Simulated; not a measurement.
Theory: DFT PBE, scalar-relativistic, plane waves, PAW. Settings: cutoff 420 eV, Γ-centred meshes spaced at most about 0.3 Å⁻¹, and about 0.25 Å⁻¹ or finer for metals (2π included), Gaussian smearing. No spin polarisation.

Temperature and zero-point effects are left out.

Two forms of ZrSiIr were relaxed alike.

A.

```
CELL_PARAMETERS angstrom
6.57799 0.00000 0.00000
0.00000 3.97828 0.00000
0.00000 0.00000 7.43549
ATOMIC_POSITIONS crystal
Zr 0.51789 0.25000 0.18180
Zr 0.01789 0.25000 0.31820
Zr 0.48211 0.75000 0.81820
Zr 0.98211 0.75000 0.68180
Si 0.77855 0.25000 0.88150
Si 0.27855 0.25000 0.61850
Si 0.22145 0.75000 0.11850
Si 0.72145 0.75000 0.38150
Ir 0.65168 0.25000 0.56506
Ir 0.15168 0.25000 0.93494
Ir 0.34832 0.75000 0.43494
Ir 0.84832 0.75000 0.06506
```

B.

```
CELL_PARAMETERS angstrom
4.28515 0.00000 0.00000
-2.14257 3.71105 0.00000
0.00000 0.00000 3.09355
ATOMIC_POSITIONS crystal
Zr 0.66667 0.33333 0.00000
Si 0.33333 0.66667 0.50000
Ir 0.00000 0.00000 0.50000
```

**Question.** Which is lower in energy, and by how much?

**Answer.** A is lower, by 179 meV/atom. A has space group Pnma (No. 62), 16.2 Å³/atom and no gap on its mesh; B has space group P-6m2 (No. 187), 16.4 Å³/atom and no gap. Counting Si atoms around Ir and Zr (those within 1.25 times the shortest such distance or 1.15 times the sum of covalent radii), A has Zr 5, Ir 4 and B has Zr 6, Ir 3. Origin: A, reached from a Materials Project cell; B, invented.

These runs have no spin–orbit coupling, which can matter for Ir. Cells relaxed within their symmetry can be saddle points.
